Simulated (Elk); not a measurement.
**Ga under changes of volume**

One of the cells (18.191 Å³/atom); the others are scaled copies at fixed shape and fractional positions:

```
Ga
1.0
     2.77842    0.00000    0.00000
     0.00000    3.28161    0.00000
    -1.34343    0.00000    3.99027
Ga
2
Cartesian
  -0.6607 2.4612 3.0732
  2.0957 0.8204 0.9171
```

This isn't the form of Ga at room conditions, which is orthorhombic.

```yaml
Program: Elk 11.2.3 (patched build)
Functional: LDA
Potentials_or_basis: APW+lo converged
rgkmax: 10
k_mesh: 10 × 8 × 7
Occupations: fermi-dirac, width 0.05 eV
Spin: no spin polarisation
```

```csv
volume (Å³/atom),energy over the lowest point (meV/atom),largest force (eV/Å)
17.100,0.77,0.091
17.463,0.00,0.082
17.827,?,?
18.191,7.29,0.066
18.555,14.62,0.058
18.919,24.15,0.051
19.283,35.61,0.044
```

Question: What does the run at 17.827 Å³/atom give?

Answer: Energy over the lowest point 2.33 meV/atom; largest force 0.074 eV/Å.

Worked out: A Birch-Murnaghan fit of order 3 (a polynomial in V^(-2/3)) to the other rows has its minimum at 17.37 Å³/atom with B0 = V·E''(V) = 65 GPa and B' = 4.4 at fixed shape and positions, which overstates the stiffness. It gives 2.29 meV/atom at 17.827 Å³/atom, against the run's 2.33.

Energies are extrapolated to zero smearing.

Caveats: some core charge leaks from the spheres.

Time and hardware: 7 timed runs behind this (LDA equation of state; inputs of 2 atoms) took 4.2 to 4.5 min of wall time each (median 4.3 min), on 2 threads of Arm Neoverse V1. Launch command: `OMP_NUM_THREADS=2 elk`. The hosts were shared with other jobs, which can slow a run.
